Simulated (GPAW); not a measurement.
Crystal: Sn.

```
Sn
1.0
    -1.89465    1.89465    1.89465
     1.89465   -1.89465    1.89465
     1.89465    1.89465   -1.89465
Sn
1
Direct
  0.00000 0.00000 0.00000
```

This isn't the form of Sn at room conditions, which is tetragonal (white tin).

| Quantity | Value |
| --- | --- |
| Program | GPAW 26.7.0 |
| Task | relaxation of cell and atoms |
| Functional | PBEsol |
| Dispersion | D3(BJ)+ATM |
| Potentials or basis | PAW data sets generated in the run's folder for this functional |
| Cutoff | 600 eV |
| Basis | pw |
| k mesh | 10 × 10 × 10 |
| Occupations | fermi-dirac, width 0.05 eV |
| Spin | no spin polarisation |

At the start: pressure -4.6 GPa; volume 27.20 Å³/atom.

Question: Where does the relaxation end?

Answer: Over 4 steps the energy falls by 39.8 meV/atom and the volume is 24.78 Å³/atom (-8.9 %); space group Im-3m (No. 229, to 0.05 Å).

Step by step:
| step | energy change (eV) | largest force (eV/Å) | pressure (GPa) | volume (Å³) |
| --- | --- | --- | --- | --- |
| 1 | 0.0000 | 0.0000 | -4.61 | 27.20 |
| 2 | -0.0224 | 0.0000 | -3.25 | 26.31 |
| 3 | -0.0394 | 0.0000 | 0.73 | 24.48 |
| 4 | -0.0398 | 0.0000 | -0.08 | 24.78 |

Final structure:
```
Sn
1.0
    -1.83671    1.83671    1.83671
     1.83671   -1.83671    1.83671
     1.83671    1.83671   -1.83671
Sn
1
Direct
  0.00000 0.00000 0.00000
```

Caveat: the real-space grid changes only in steps as the cell moves; pairwise dispersion overbinds metals, which lowers pressure and volume.

Cost: the GPAW run behind this took 27 s on one thread of Intel Xeon 6975P-C (Granite Rapids). The host was shared with other jobs, which can slow a run.
